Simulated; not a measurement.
# Strain and field gradients in Ta3N5

Cell: a refined structure from the COD whose atoms were relaxed with PBE, the cell held.

```yaml
crystal:
  lattice:
    - [1.94310, -5.10590, 0.00000]
    - [1.94310, 5.10590, 0.00000]
    - [0.00000, 0.00000, 10.26240]
  atoms:
    - { symbol: Ta, position: [0.80167, 0.19833, 0.75000] }
    - { symbol: Ta, position: [0.19833, 0.80167, 0.25000] }
    - { symbol: Ta, position: [0.86626, 0.13374, 0.05967] }
    - { symbol: Ta, position: [0.13374, 0.86626, 0.55967] }
    - { symbol: Ta, position: [0.13374, 0.86626, 0.94033] }
    - { symbol: Ta, position: [0.86626, 0.13374, 0.44033] }
    - { symbol: N, position: [0.23633, 0.76367, 0.75000] }
    - { symbol: N, position: [0.76367, 0.23633, 0.25000] }
    - { symbol: N, position: [0.95302, 0.04698, 0.62004] }
    - { symbol: N, position: [0.04698, 0.95302, 0.12004] }
    - { symbol: N, position: [0.04698, 0.95302, 0.37996] }
    - { symbol: N, position: [0.95302, 0.04698, 0.87996] }
    - { symbol: N, position: [0.69051, 0.30949, 0.57337] }
    - { symbol: N, position: [0.30949, 0.69051, 0.07337] }
    - { symbol: N, position: [0.30949, 0.69051, 0.42663] }
    - { symbol: N, position: [0.69051, 0.30949, 0.92663] }
```

Atom numbers follow the list; atoms alike are taken as one site, whose name carries the number of the first.

Method: Kohn–Sham DFT, PBE, plane waves and PAW, scalar-relativistic, 420 eV cutoff, Γ-centred 8×8×3 k-points, Fermi–Dirac smearing 0.02 eV.

The cell is stretched along z (the third Cartesian axis of the run's cell), x and y held, and the ions relax again each time.

4 of the 5 sets of like atoms are followed.

| strain along z (%) | Ta1: V along z (10²¹ V/m²) | Ta3: V along z (10²¹ V/m²) | N7: V along z (10²¹ V/m²) | N9: V along z (10²¹ V/m²) |
| --- | --- | --- | --- | --- |
| -3 | -10.18 | 7.25 | 0.55 | -0.31 |
| -2 | -9.98 | 8.23 | 0.64 | -0.18 |
| -1 | -9.80 | 9.12 | 0.72 | -0.05 |
| 0 | -9.51 | 10.36 | 0.81 | 0.10 |
| +1 | -9.16 | 11.43 | 0.90 | 0.24 |
| +2 | -8.71 | 12.58 | 1.00 | 0.37 |
| +3 | ? | ? | ? | ? |

Q: Estimate the row at +3 % from the others.

A: Ta1: -8.15; Ta3: 13.75; N7: 1.10; N9: 0.51. Worked for Ta1: a straight line through the other 6 rows has a slope of 0.289 × 10²¹ V/m² per per cent of strain and gives -8.55 at +3 %, against -8.15 from the run; over all rows the step per per cent runs from 0.19 at the compressed end to 0.56 at the stretched end, so the response isn't a straight line. Worked for Ta3: a straight line through the other 6 rows has a slope of 1.070 × 10²¹ V/m² per per cent of strain and gives 13.57 at +3 %, against 13.75 from the run, so the response is nearly linear here.

At this cell the PBE pressure is 5 GPa, so with PBE the cell would grow if it were relaxed. Without spin–orbit coupling the gradients at and beside Ta can be off by some per cent, at some sites by more. With these PAW files V_zz is typically within 2 to 3 % of all-electron values, but misses above 10 % occur on Ta.

Time and hardware: 7 timed runs behind this (inputs of 16 atoms) needed 28 to 57 s of wall time each (median 46 s), on 4 threads of Arm Neoverse V2. Launch command: `dft run input.yaml --threads 4 --pin off --max-ram 8192MiB --backend cpu --events-out ev --progress --plain --runs-dir out`. The hosts were shared with other jobs. The program was a development build.
